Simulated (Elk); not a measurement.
## Density of states of SrTe

Space group Pm-3m (No. 221). a = 4.088 Å, b = 4.088 Å, c = 4.088 Å, α = 90.00°, β = 90.00°, γ = 90.00°
| atom | site | symmetry | x | y | z |
| --- | --- | --- | --- | --- | --- |
| Sr | 1a | m-3m | 0.0000 | 0.0000 | 0.0000 |
| Te | 1b | m-3m | 0.5000 | 0.5000 | 0.5000 |

The runs use the primitive cell with vectors (4.088, 0.000, 0.000), (0.000, 4.088, 0.000), (0.000, 0.000, 4.088) Å, to which the k mesh refers.

Structure from Materials Project entry mp-10653 (possibly hypothetical), not relaxed further.

No spin–orbit coupling, which matters for the heavy atoms here.

Theory: DFT, PBE, all-electron APW+lo, Dirac cores, scalar-relativistic bands (Elk 11.2.3 with local patches).

Sampling and basis: a Γ-centred 6×6×6 k mesh, Fermi–Dirac smearing of 0.0272 eV, R·Kmax = 8 on the mean sphere radius, lmax = 10, no spin polarisation; local orbitals for empty d or f shells were added to the species files; no run of a second program bears this one out, and levels, gaps and moments can depend on Elk's basis and start.

States per eV and cell, averaged over 0.6 eV, from -11.4 to 6.9 eV, with energies (bin centres) from the valence-band top; empty bins are left out. The partial columns, the largest 3 alone, are parts inside the muffin-tin spheres by angular momentum, or the part between the spheres (interstitial), summed over atoms of an element.

```tsv
E (eV)	total	interstitial	Sr d	Te p
-11.3	0.04	0.01	0.00	0.00
-10.7	1.29	0.35	0.00	0.00
-10.1	2.04	0.50	0.01	0.00
-9.5	0.09	0.02	0.00	0.00
-4.3	0.05	0.03	0.00	0.02
-3.7	0.72	0.43	0.01	0.24
-3.2	2.51	1.42	0.06	0.93
-2.6	1.79	0.96	0.05	0.72
-2.0	1.51	0.76	0.05	0.65
-1.4	1.88	0.89	0.06	0.87
-0.8	1.73	0.75	0.07	0.89
-0.3	0.18	0.07	0.01	0.10
0.3	0.01	0.00	0.00	0.00
0.9	0.20	0.13	0.04	0.00
1.5	1.36	0.88	0.36	0.02
2.0	1.98	1.24	0.55	0.04
2.6	1.34	0.80	0.36	0.03
3.2	3.92	2.24	1.17	0.07
3.8	1.58	0.79	0.57	0.08
4.4	2.22	1.00	0.90	0.18
4.9	2.72	1.07	1.20	0.30
5.5	3.26	1.25	1.41	0.42
6.1	2.40	0.97	1.04	0.20
6.7	1.54	0.79	0.44	0.12
```

Problem. Which of the resolved shells contributes most in the top eV of the valence band?

Solution. Te p, with 52 % of all states there; Sr d follows with 4 %.

Cost: the Elk run behind this (2 atoms in its input) took 65 s of wall time on one thread of Arm Neoverse V1. Command: `OMP_NUM_THREADS=1 elk`. The host was shared with other jobs, which can slow a run.
